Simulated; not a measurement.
Te₂Rh: a run of the program with trial settings.

```yaml
crystal:
  lattice:
    - [3.9200001806, 0.0, 0.0]
    - [-1.9600000903, 3.3948197393, 0.0]
    - [0.0, 0.0, 5.41]
  atoms:
    - { symbol: Te, position: [0.3333333333, 0.6666666667, 0.25] }
    - { symbol: Te, position: [0.6666666667, 0.3333333333, 0.75] }
    - { symbol: Rh, position: [0.0, 0.0, 0.0] }
basis:
  ecutwfc: 420
kpoints:
  mp_grid: { grid: [3, 3, 2] }
hamiltonian:
  xc: pbe
scf:
  occupations: { method: cold }
  max_iter: 100
output:
  forces: true
  stress: true
  eigenvalues: true
```

Command:

```bash
dft run input.yaml --threads 1 --pin off --max-ram 1331MiB --backend cpu --events-out ev --progress --plain --runs-dir out
```

Output, shortened (HF is the Harris–Foulkes energy, dr2 the density residual in eV):

```text
Pseudopotential: Te, paw, valence charge 16, recommended cutoff 420 eV (normal)
Pseudopotential: Rh, paw, valence charge 17, recommended cutoff 420 eV (normal)
Crystal: 3 atoms, lattice volume = 71.995 Å³
Basis set: ecut = 420 eV, 1399 PW (Γ), exchange–correlation on 54×54×80 points (8 copies of the dense FFT grid, shifted against one another)
Bands: 30, of which v1, the nominal top of the filled ones, is band 25 counted from 1 (24 counted from 0)
Symmetry: 12 space group operations
Space group: P-3m1 (ITA 164), of the structure as read, at distance tolerance 4.2e-5 Å
k-points: 6 of 18
Initial density: superposition of atomic densities, corrected by the library's trained network
SCF iter   1: HF=-20363.737012 eV  Δρ=7.24e-3  dr2=5.87e-2
SCF iter   2: HF=-20363.731283 eV  S|Δr|=    0.00e0  Δρ=5.20e-3  dr2=1.54e-2
SCF iter   3: HF=-20363.729123 eV  S|Δr|=    0.00e0  Δρ=1.42e-3  dr2=2.32e-3
automatic band count: iteration 3 solves 29 bands in place of 30: the levels show a gap, and the empty bands left out lie too high to hold charge; the band table lists the bands solved (type scf.n_extra_bands for more)
SCF iter   4: HF=-20363.728980 eV  S|Δr|=    0.00e0  Δρ=5.23e-4  dr2=4.14e-4
SCF iter   5: HF=-20363.728942 eV  S|Δr|=    0.00e0  Δρ=2.28e-4  dr2=4.36e-5
SCF iter   6: HF=-20363.728952 eV  S|Δr|=    0.00e0  Δρ=4.16e-5  dr2=9.88e-7
SCF iter   7: HF=-20363.728952 eV  S|Δr|=    0.00e0  Δρ=1.25e-5  dr2=1.33e-7
SCF iter   8: F=-20363.728952 eV  HF=-20363.728952 eV  S|Δr|=    0.00e0  Δρ=2.28e-6  dr2=2.30e-9
SCF 1 converged in 8 iterations: F = -20363.728952 eV  dr2 = 2.30e-9
SCF converged after 8 iterations
Stability not checked: this state was not tested for a lower state beside it, because cold or Methfessel-Paxton smearing, or corrected tetrahedra, fill the levels in a way that the test cannot read (fill_not_monotonic; see scf.lower_state_search)
Free energy (F): -20363.728952 eV
E sigma→0 (E₀):  -20363.725339 eV
Entropy (-TS):   -0.010841 eV (-3.614 meV/atom)
Fermi energy:    12.791977 eV
--- Forces (eV/Å), atoms counted from 1 ---
  atom   1  Te    -0.00000000    -0.00000000    -0.05533196
  atom   2  Te     0.00000000     0.00000000     0.05533196
  atom   3  Rh     0.00000000     0.00000000     0.00000000
--- Stress (GPa, compression-positive) ---
        5.958423      -0.000000      -0.000000
       -0.000000       5.958423      -0.000000
       -0.000000      -0.000000       0.680980
  P = ⅓ Tr σ = 4.1993 GPa (41.993 kbar)
```

The inputs are trials, many of them unsound on purpose. Their numbers show the effect of the settings and aren't properties of the material.

Of two timed runs behind this (PBE single point; inputs of 3 atoms), the shorter needed 2.9 s of wall time and the longer 6.7 s, on one thread (processor not recorded). The program was a development build.
